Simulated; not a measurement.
## Two runs on Th

The cell comes from COD entry 9008553, which wasn't checked; take it as a given geometry. The listed cell was then made from it by scaling, straining or moving an atom.

First run: DFT, PBEsol, all-electron LAPW, scalar-relativistic.

```yaml
crystal:
  lattice:
    - [-2.0820425748, 2.0820425748, 2.0820425748]
    - [2.0820425748, -2.0820425748, 2.0820425748]
    - [2.0820425748, 2.0820425748, -2.0820425748]
  atoms:
    - { symbol: Th, position: [0.0, 0.0, 0.0] }
kpoints:
  mp_grid: { grid: [14, 14, 14] }
scf:
  occupations: { method: fermi_dirac, width: 0.03 }
hamiltonian:
  xc: pbesol
  pseudopotentials: { kind: all_electron, lapw: { basis_error: 0.001 } }
output:
  forces: true
  stress: true
  eigenvalues: true
```

Result: converged; pressure -7.60 GPa; no gap on the k mesh; 7 SCF iterations.

No spin–orbit coupling, which matters for the heavy atoms here.

The input is then changed:

```diff
@@ -7,5 +7,5 @@
     - { symbol: Th, position: [0.0, 0.0, 0.0] }
 kpoints:
-  mp_grid: { grid: [14, 14, 14] }
+  mp_grid: { grid: [14, 14, 14], shift: [0.5, 0.5, 0.5] }
 scf:
   occupations: { method: fermi_dirac, width: 0.03 }
@@ -13,4 +13,5 @@
   xc: pbesol
   pseudopotentials: { kind: all_electron, lapw: { basis_error: 0.001 } }
+  hubbard: { sites: [{ species: Th, l: f, u_eff: 2.0 }], double_counting: amf }
 output:
   forces: true
```

Q: What does the second run give?

A: It converged; pressure -7.89 GPa; no gap on the k mesh; 7 SCF iterations.

The results part of its log:

```
SCF 1 converged in 7 iterations: F = -719125.002342 eV  dr2 = 1.78e-8
SCF converged after 7 iterations
Free energy (F): -719125.002342 eV
Harris-Foulkes:  -719125.002343 eV  (|F-HF|=3.55e-8)
Internal energy: -719124.998213 eV  (E = F + TS)
E sigma→0 (E₀):  -719125.000278 eV
Entropy (-TS):   -0.004129 eV (-4.129 meV/atom)
Fermi energy:    18.359526 eV
--- Per-component energies (eV) ---
  E_band       = -1617.401006
  E_kinetic    = 858574.077814
  E_xc         = -12257.716007
  E_hubbard    = -0.002025  (on-site DFT+U / exact-exchange correction)
  E_vhub       = -0.004055  (the Hubbard potential's part of the band-sum identity)
  E_electrostatic = -1565441.357995  (all electrons and nuclei)
  E_smearing   = -0.004129  (= −TS)
  E_closure    = 0.000000  (closes the sum)
  E_atoms      = -719117.436149  (free atoms, spherical and without spin; not in F)
  Σ components = -719125.002342   (vs F -719125.002342, Δ=0.00e0)
  Basis errors (estimates in eV, not in F): energy 4.0e-4 per atom: plane waves 3.8e-4 (2.0e-4 summed), levels above the bands 4.0e-24, relativity 1.7e-8, radial functions 1.7e-5, core shells 3.0e-7; eigenvalues (radial functions only) 8.5e-7; not estimated: angular momenta, meshes, grids; target (lapw.basis_error) 1.0e-3; muffin-tin radii Th 1.803 Å
DFT+U double counting: amf (around mean field; hamiltonian.hubbard.double_counting)
--- Forces (eV/Å), atoms counted from 1 ---
  atom   1  Th    -0.00000000    -0.00000000     0.00000000
  max |Σ_I F_I| component: 1.22e-30 eV/Å
--- Stress (GPa, compression-positive) ---
       -7.890393      -0.000000      -0.000000
       -0.000000      -7.890393      -0.000000
       -0.000000      -0.000000      -7.890393
  P = ⅓ Tr σ = -7.8904 GPa (-78.904 kbar)
--- Band table (eV; the first three rows and the last of 100) ---
  k-point 0: bands = ["-165.1966", "-165.1966", "-165.1966", "-65.8150", "-65.8150", "-65.8082", "-65.8082", "-65.8081", "-21.3229", "1.5299", "1.6752", "1.6752", "14.0481", "19.0209", "19.0209", "19.5027", "19.7481", "19.9440"]
  k-point 1: bands = ["-165.1966", "-165.1966", "-165.1966", "-65.8150", "-65.8150", "-65.8082", "-65.8081", "-65.8080", "-21.3027", "1.2650", "1.5999", "1.6707", "14.5809", "18.6383", "18.6823", "19.5183", "19.9029", "20.1457"]
  k-point 2: bands = ["-165.1966", "-165.1966", "-165.1966", "-65.8151", "-65.8150", "-65.8082", "-65.8081", "-65.8078", "-21.2734", "0.9204", "1.4801", "1.6642", "15.2660", "18.3630", "18.3906", "19.5083", "20.0427", "20.2742"]
  k-point 99: bands = ["-165.1966", "-165.1966", "-165.1966", "-65.8153", "-65.8153", "-65.8073", "-65.8073", "-65.8073", "-21.0754", "0.5212", "0.5388", "0.5388", "15.9731", "16.0290", "19.8013", "20.1550", "20.1591", "20.1591"]
Occupation matrices written to <dir>
```

Run times: of two timed runs behind this, the shorter needed 4.1 s of wall time and the longer 6 s, on one thread of AMD EPYC 9R45 (Zen 5), where recorded. Some hosts were shared with other jobs. The program was a development build.
